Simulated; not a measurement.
# MgBr2 under changes of volume

One of the cells (26.232 Å³/atom); the others are scaled copies at fixed shape and fractional positions:

```
Br Mg
1.0
     3.81000    0.00000    0.00000
    -1.90500    3.29956    0.00000
     0.00000    0.00000    6.26000
Br Mg
2 1
Cartesian
  1.9050 1.0999 4.6950
  0.0000 2.1997 1.5650
  0.0000 0.0000 0.0000
```

| Quantity | Value |
| --- | --- |
| Program | unnamed code |
| Functional | r2SCAN |
| Potentials or basis | all-electron LAPW, scalar-relativistic |
| Cutoff | 174 eV (chosen from the basis error) |
| Basis error allowed | 0.002 eV/atom |
| k mesh | 8 × 8 × 5 |
| Occupations | fermi-dirac, width 0.05 eV |
| Spin | no spin polarisation |

```csv
volume (Å³/atom),energy over the lowest point (meV/atom),pressure (GPa),gap on the mesh (eV),largest force (eV/Å)
24.658,10.32,2.6,5.43,0.131
25.183,3.69,1.5,5.32,0.242
25.707,0.36,0.6,5.21,0.345
26.232,0.00,-0.3,5.12,0.441
26.757,2.30,-1.1,5.02,0.530
27.281,?,?,?,?
27.806,13.86,-2.4,4.85,0.690
```

Task: What does the run at 27.281 Å³/atom give?

Result: Energy over the lowest point 6.99 meV/atom; pressure -1.8 GPa; gap on the mesh 4.93 eV; largest force 0.613 eV/Å.

Worked out: A Birch-Murnaghan fit of order 3 (a polynomial in V^(-2/3)) to the other rows has its minimum at 26.04 Å³/atom with B0 = V·E''(V) = 42 GPa and B' = 4.3 at fixed shape and positions, which overstates the stiffness. It gives 7.00 meV/atom at 27.281 Å³/atom, against the run's 6.99, and -dE/dV = -1.8 GPa, against -1.8. A straight line through the other rows of the gap, of slope -4.83 eV per unit of ln V (its deformation potential), gives 4.93 eV, against the run's 4.93.

Energies are extrapolated to zero smearing.

Caveats: an odd mesh through Γ misses points on the zone boundary, where band edges often lie; the cell's inner coordinates are idealised or old, which leaves forces on the atoms. Spin-orbit coupling on Br is left out.

Run times: 7 timed runs behind this (r2SCAN single point; inputs of 3 atoms) needed 14 to 16 s of wall time each (median 14 s), on 2 threads of Intel Xeon at 2.5 GHz (Skylake/Cascade Lake). Launch command: `dft run input.yaml --threads 2 --pin off --max-ram 8192MiB --backend cpu --events-out ev --progress --plain --runs-dir out`. The hosts were shared, and the program was a development build.
